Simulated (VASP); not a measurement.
Runs of VASP 6.6.1 on CaAlSiH. It takes space group P3m1 (No. 156, trigonal). Conventional cell: a = 4.143 Å, b = 4.143 Å, c = 4.698 Å, α = 90.00°, β = 90.00°, γ = 120.00°. Ca (site symmetry 3m) has 3 H at 2.42 Å as nearest neighbours. Around Al (site symmetry 3m) lie 1 H at 1.75 Å. Si (site symmetry 3m) has 3 Al at 2.45 Å as nearest neighbours. H (site symmetry 3m) is surrounded by 1 Al at 1.75 Å. The cell comes from a database or a generator and needn't be the stable form of this composition.

```tsv
cell	gap on the mesh (eV)	pressure (GPa)	largest force (eV/Å)
P3m1, 17.46 Å³/atom	0.47	0.0	(a)
P3m1, 16.59 Å³/atom	0.47	(b)	0.15
P3m1, 15.72 Å³/atom	0.46	(c)	0.33
P3m1, 17.03 Å³/atom	0.47	1.7	0.07
```

Alike in all rows: task single point; level PBE; potentials or basis VASP PAW PBE potentials, release 64 (Ca_sv, Al, Si, H); no spin polarisation; k mesh 5 × 5 × 4; cutoff (eV) 520; smearing gaussian 0.01 eV.

Task: Fill in the values left out.

Result: (a) 0.02; (b) 3.7; (c) 8.4.

Caveats: an odd mesh through Γ misses points on the zone boundary, where band edges often lie.

Time and hardware: 4 timed runs behind this (PBE single point; inputs of 4 atoms) took 8.1 to 13 s of wall time each, on one MPI rank of Intel Xeon 6975P-C (Granite Rapids). Launch command: `mpirun -np 1 vasp_std > vasp.out`. The hosts were shared with other jobs, which can slow a run.
